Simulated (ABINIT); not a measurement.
GaP in ABINIT: convergence with nband

Input of the first run (nband 19); the others differ in this setting and in those tied to it:

run.abi

```
pp_dirpath "./"
pseudos "31_Ga_13_1.9_2.4_pbe_n_v1.0.psp8, 15_P_5_1.8_1.9_pbe_n_v1.0.psp8"

acell 3*1.0 Angstrom
rprim
     3.8417188846     0.0000000000     0.0000000000
    -1.9208594423     3.3270261483     0.0000000000
     0.0000000000     0.0000000000     6.3329327300
ntypat 2
znucl 31 15
natom 4
typat 1 1 2 2
xred
     0.3456810000     0.6847050000     0.0072180000
     0.6765810000     0.3358070000     0.4955080000
     0.3396890000     0.6664860000     0.3719340000
     0.6711930000     0.3312410000     0.8740070000
chkprim 0
chksymtnons 0
tolsym 1.0e-6

ecut 35.0

kptopt 1
ngkpt 5 5 2
nshiftk 1
shiftk 0.0 0.0 0.0

ixc 15

nband 19
occopt 3
tsmear 0.1 eV

nstep 100
tolvrs 1.0e-10

iomode 3
prtwf 0
prtden 0
prteig 0
prtebands 0
```

Potentials or basis: SPMS NC PBE v1.0.

The run is started by

```console
$ abinit run.abi > log 2>&1
```

The cell isn't the ideal one: atoms moved at random, drawn with an rms of 0.05 Å.

The cell comes from a database or a generator and needn't be the stable form of this composition.

Hardware: 1 thread of Arm Neoverse V1, on a shared host.

```
nband  energy less the tightest run, at zero smearing (meV/atom)  SCF cycles  CPU time (s)  peak memory (GiB)
   19                                                       0.00          16           120               0.12
   20                                                       0.00          15           120               0.12
   21                                                       0.00          15           130               0.12
   22                                                       0.00          15           140               0.12
   23                                                       0.00          14           140               0.13
   26                                                       0.00          15           180               0.13
   32                                                       0.00          14           220               0.14
```

Against the tightest run, the energy stays within 1 meV/atom from 19 on. The tightest run that finished is the yardstick and may itself not be fully converged.

Caveat, for the tightest run too: the k mesh is coarse (spacing up to 0.50 Å⁻¹), so the values aren't converged; an odd mesh through Γ misses points on the zone boundary, where band edges often lie.
